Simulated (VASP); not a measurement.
Ti2O:

```xyz
3
Lattice="2.9194 0.0000 0.0000 -1.4597 2.5283 0.0000 0.0000 0.0000 4.7130" Properties=species:S:1:pos:R:3 pbc="T T T"
Ti    1.4597    0.8428    1.3137
Ti    0.0000    1.6855    3.3993
O     0.0000    0.0000    0.0000
```

| Property | Result |
| --- | --- |
| Program | VASP 6.6.1 |
| Task | relaxation of cell and atoms |
| Functional | PBE |
| Potentials or basis | VASP PAW PBE potentials, release 64 (Ti_sv, O) |
| Cutoff | 520 eV |
| k mesh | 10 × 10 × 6 |
| Occupations | gaussian, width 0.1 eV |
| Spin | no spin polarisation |

At the start: pressure 12.1 GPa; volume 11.60 Å³/atom.

How do energy, volume and symmetry change on relaxing?

Over 10 steps the energy falls by 43.6 meV/atom and the volume is 12.31 Å³/atom (+6.2 %); space group P-3m1 (No. 164, to 0.05 Å).

The path:
```csv
step,energy change (eV),largest force (eV/Å),pressure (GPa),volume (Å³)
1,0.0000,1.0569,12.09,34.79
2,-0.0409,0.0765,-10.44,39.37
3,-0.1184,0.4106,-1.65,37.21
4,-0.1184,0.4206,-1.42,37.16
5,-0.1292,0.0537,0.44,36.83
6,-0.1292,0.0295,0.57,36.81
7,-0.1307,0.0034,-0.15,36.97
8,-0.1308,0.0016,-0.31,37.01
9,-0.1309,0.0020,0.18,36.91
10,-0.1309,0.0022,0.01,36.94
```

Final structure:
```cif
data_structure
_symmetry_space_group_name_H-M 'P 1'
_symmetry_Int_Tables_number 1
_cell_length_a 2.9770
_cell_length_b 2.9770
_cell_length_c 4.8135
_cell_angle_alpha 90.000
_cell_angle_beta 90.000
_cell_angle_gamma 120.000
_cell_volume 36.94
loop_
_atom_site_label
_atom_site_type_symbol
_atom_site_fract_x
_atom_site_fract_y
_atom_site_fract_z
_atom_site_occupancy
Ti1 Ti 0.66667 0.33333 0.26700 1
Ti2 Ti 0.33333 0.66667 0.73300 1
O1 O 0.00000 0.00000 0.00000 1
```

Run time: the PBE cell relaxation behind this (3 atoms in its input) took 5.6 min of wall time on one MPI rank of Intel Xeon Platinum 8259CL (Skylake/Cascade Lake). Command: `mpirun -np 1 vasp_std > vasp.out`. The host was shared, so the time is rough.
